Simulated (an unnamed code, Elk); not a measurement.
Files that Elk wrote for Ag, in atomic units. Level of theory: Elk 11.2.3 with local patches, DFT, PBE, all-electron APW+lo, Dirac cores, scalar-relativistic bands.

```xyz
2
Lattice="2.9300 0.0000 0.0000 -1.4650 2.5375 0.0000 0.0000 0.0000 4.7900" Properties=species:S:1:pos:R:3 pbc="T T T"
Ag    0.0000    1.6916    1.1975
Ag    1.4650    0.8458    3.5925
```

The cell is COD entry 1509145, as deposited and not checked against the literature; nothing was relaxed.

Sampling and basis: a Γ-centred 11×11×6 k mesh, Fermi–Dirac smearing of 0.0816 eV, R·Kmax = 8 on the mean sphere radius, lmax = 10, no spin polarisation; the unnamed code's LAPW agrees with Elk's plain run of this crystal in finding no gap (where the two part, Elk's levels and gaps are left out).

LINENGY.OUT

```
Species : 1 (Ag), atom : 1
 APW functions :
  l = 0, energy derivative = 0 :   0.1500000000    
  l = 1, energy derivative = 0 :   0.1500000000    
  l = 2, energy derivative = 0 :   0.1500000000    
  l = 3, energy derivative = 0 :   0.1500000000    
  l = 4, energy derivative = 0 :   0.1500000000    
  l = 5, energy derivative = 0 :   0.1500000000    
  l = 6, energy derivative = 0 :   0.1500000000    
  l = 7, energy derivative = 0 :   0.1500000000    
  l = 8, energy derivative = 0 :   0.1500000000    
  l = 9, energy derivative = 0 :   0.1500000000    
  l = 10, energy derivative = 0 :   0.1500000000    
 local-orbital functions :
  l.o. = 1, l = 0, energy derivative = 0 :   0.1500000000    
  l.o. = 1, l = 0, energy derivative = 1 :   0.1500000000    
  l.o. = 2, l = 1, energy derivative = 0 :   0.1500000000    
  l.o. = 2, l = 1, energy derivative = 1 :   0.1500000000    
  l.o. = 3, l = 2, energy derivative = 0 :   0.1500000000    
  l.o. = 3, l = 2, energy derivative = 1 :   0.1500000000    
  l.o. = 4, l = 0, energy derivative = 0 :   0.1500000000    
  l.o. = 4, l = 0, energy derivative = 0 :   -3.137367652    
  l.o. = 5, l = 1, energy derivative = 0 :   0.1500000000    
  l.o. = 5, l = 1, energy derivative = 0 :   -1.794657285    
  l.o. = 6, l = 2, energy derivative = 0 :   0.1500000000    
  l.o. = 6, l = 2, energy derivative = 0 :   0.1124166633    
Species : 1 (Ag), atom : 2
 APW functions :
  l = 0, energy derivative = 0 :   0.1500000000    
  l = 1, energy derivative = 0 :   0.1500000000    
  l = 2, energy derivative = 0 :   0.1500000000    
  l = 3, energy derivative = 0 :   0.1500000000    
  l = 4, energy derivative = 0 :   0.1500000000    
  l = 5, energy derivative = 0 :   0.1500000000    
  l = 6, energy derivative = 0 :   0.1500000000    
  l = 7, energy derivative = 0 :   0.1500000000    
  l = 8, energy derivative = 0 :   0.1500000000    
  l = 9, energy derivative = 0 :   0.1500000000    
  l = 10, energy derivative = 0 :   0.1500000000    
 local-orbital functions :
  l.o. = 1, l = 0, energy derivative = 0 :   0.1500000000    
  l.o. = 1, l = 0, energy derivative = 1 :   0.1500000000    
  l.o. = 2, l = 1, energy derivative = 0 :   0.1500000000    
  l.o. = 2, l = 1, energy derivative = 1 :   0.1500000000    
  l.o. = 3, l = 2, energy derivative = 0 :   0.1500000000    
  l.o. = 3, l = 2, energy derivative = 1 :   0.1500000000    
  l.o. = 4, l = 0, energy derivative = 0 :   0.1500000000    
  l.o. = 4, l = 0, energy derivative = 0 :   -3.137367652    
  l.o. = 5, l = 1, energy derivative = 0 :   0.1500000000    
  l.o. = 5, l = 1, energy derivative = 0 :   -1.794657285    
  l.o. = 6, l = 2, energy derivative = 0 :   0.1500000000    
  l.o. = 6, l = 2, energy derivative = 0 :   0.1124166633
```

EVALCORE.OUT

```
Species :    1 (Ag), atom :    1
 n =  1, l =  0, k =  1 :   -930.0024234    
 n =  2, l =  0, k =  1 :   -136.6034145    
 n =  2, l =  1, k =  1 :   -126.9176486    
 n =  2, l =  1, k =  2 :   -120.4740953    
 n =  3, l =  0, k =  1 :   -24.76032530    
 n =  3, l =  1, k =  1 :   -20.90796093    
 n =  3, l =  1, k =  2 :   -19.77066092    
 n =  3, l =  2, k =  2 :   -12.95320178    
 n =  3, l =  2, k =  3 :   -12.72415125    
Species :    1 (Ag), atom :    2
 n =  1, l =  0, k =  1 :   -930.0024234    
 n =  2, l =  0, k =  1 :   -136.6034145    
 n =  2, l =  1, k =  1 :   -126.9176486    
 n =  2, l =  1, k =  2 :   -120.4740953    
 n =  3, l =  0, k =  1 :   -24.76032530    
 n =  3, l =  1, k =  1 :   -20.90796093    
 n =  3, l =  1, k =  2 :   -19.77066092    
 n =  3, l =  2, k =  2 :   -12.95320178    
 n =  3, l =  2, k =  3 :   -12.72415125
```

Problem. The reference level, the Fermi level, lies at 0.24271 Ha. How far below it, in eV, is the 3p1/2 level of the first atom?

Solution. 575.54 eV.

Wall-clock with 2 atoms in the input: unnamed code, 38 s on one thread of AMD EPYC 7B13 (Zen 3). Time covers all that its run computed. The hosts were shared with other jobs. The unnamed code was a development build.
